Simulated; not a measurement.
Ni on a P site in BPO$_{4}$

Method: DFT PBE, scalar-relativistic, plane waves, PAW. Run with 420 eV cutoff, 2×2×2 k-mesh, Gaussian smearing of 0.01 eV, collinear spin.

Host crystal, relaxed:

```xyz
6
Lattice="-2.2178 2.2178 3.3539 2.2178 -2.2178 3.3539 2.2178 2.2178 -3.3539" Properties=species:S:1:pos:R:3 pbc="T T T"
B     2.2178    0.0000    1.6769
P     0.0000    0.0000    0.0000
O     1.1482    0.5881    0.8515
O     0.5881    3.2874   -0.8515
O     1.0696    1.6297    4.2054
O     1.6297   -1.0696    2.5023
```

Supercell of 48 atoms, rows in host cell vectors: -2 0 -2; 0 2 2; 2 0 0. Atoms relax at the host's cell, keeping the symmetry that the supercell leaves at the site. The cell is small, so energies carry finite-size errors of tenths of an eV. The host's Kohn–Sham gap is 7.26 eV. Atoms are taken from and returned to the elements' standard states. Charged cells are corrected for image charges with the computed static dielectric tensor (mean 5.0) and aligned with the host's potential at far atoms (alignment terms reach 0.09 eV). No band-filling term is added, and the Fermi level counts from the host's valence band top.

Starting moments were lost in some runs.

Defect: Ni on a P site set at (0.000, 0.000, 0.000) of the host cell. Before relaxation its nearest neighbours are 4 O at 1.55 Å.

| charge | E_f at the valence band top (eV) | over the neutral state (eV) | moment (μB) | largest move (Å) | atoms near the site |
| --- | --- | --- | --- | --- | --- |
| +1 | 8.05 | -0.61 | 0.00 | 0.19 | 4 O at 1.71 Å, 4 B at 2.85 Å |
| 0 | 8.66 | 0.00 | 3.00 | 0.26 | 4 O at 1.75 Å, 4 B at 2.82 Å |
| -1 | 10.72 | 2.06 | 2.00 | 0.30 | 4 O at 1.78 Å, 4 B at 2.78 Å |

Among the charges computed the stable one is +1 at the valence band top, changing to 0 at 0.61 eV, changing to -1 at 2.06 eV.

Timing: 8 of the runs behind this took 0.82 s to 4.4 min of wall time each (median 28 s), on 1 to 8 threads of Arm Neoverse V1 or Intel Xeon 6975P-C (Granite Rapids), where recorded. Of these: PBE single point, 5 s on 4 threads; PBE relaxation (3 runs), 2.3 to 4.4 min each on 4 threads. Launch command of the longest: `dft run input.yaml --threads 4 --pin off --max-ram 6144MiB --backend cpu --events-out ev --progress --plain --runs-dir out`. The times give a sense of scale, and aren't a controlled comparison. Some machines were shared, and the program was a development build.
